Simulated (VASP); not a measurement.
## HgS: single point with PBE+D3(BJ)

Crystal: HgS.

```
Hg S
1.0
     0.00000    2.74467    2.74467
     2.74467    0.00000    2.74467
     2.74467    2.74467    0.00000
Hg S
1 1
Direct
  0.00000 0.00000 0.00000
  0.50000 0.50000 0.50000
```

Measurements of this composition are mostly on another form, of space group No. 152.

```yaml
Program: VASP 6.6.1
Task: single point
Functional: PBE
Dispersion: D3(BJ)
Potentials_or_basis: VASP PAW PBE potentials, release 64 (Hg, S)
Cutoff: 520 eV
k_mesh: 14 × 14 × 14
Occupations: gaussian, width 0.1 eV
Spin: no spin polarisation
Dipole_correction: no
Further_INCAR_settings: ALGO = Normal; EDIFF = 1e-07; NBANDS = 16
```

- Pressure: 0.4 GPa
- Band gap on the k mesh: none (metal or under the smearing width)
- Dispersion energy per atom: -0.397 eV

Levels at points of the mesh, in eV from the Fermi level:
| k point | band 5 | band 6 | band 7 | band 8 | band 9 | band 10 | band 11 | band 12 | band 13 | band 14 |
| --- | --- | --- | --- | --- | --- | --- | --- | --- | --- | --- |
| (0.00, 0.00, 0.00) | -6.34 | -6.34 | -1.33 | -1.33 | -1.33 | -0.71 | 9.65 | 9.65 | 9.65 | 10.88 |
| (0.50, 0.00, 0.00) | -5.98 | -5.98 | -4.98 | 0.17 | 0.17 | 3.12 | 5.07 | 5.57 | 5.57 | 12.42 |
| (0.50, 0.50, 0.00) | -5.86 | -5.19 | -4.66 | -2.65 | -2.65 | -1.69 | 6.68 | 9.29 | 10.88 | 10.88 |

Wall time 38 s on 1 thread of Intel(R) Xeon(R) Platinum 8559C (Emerald Rapids) (shared host), peak memory 0.22 GiB.

Caveat: pairwise dispersion overbinds metals, which lowers pressure and volume. The run has no spin-orbit coupling, so splittings on Hg are missing.
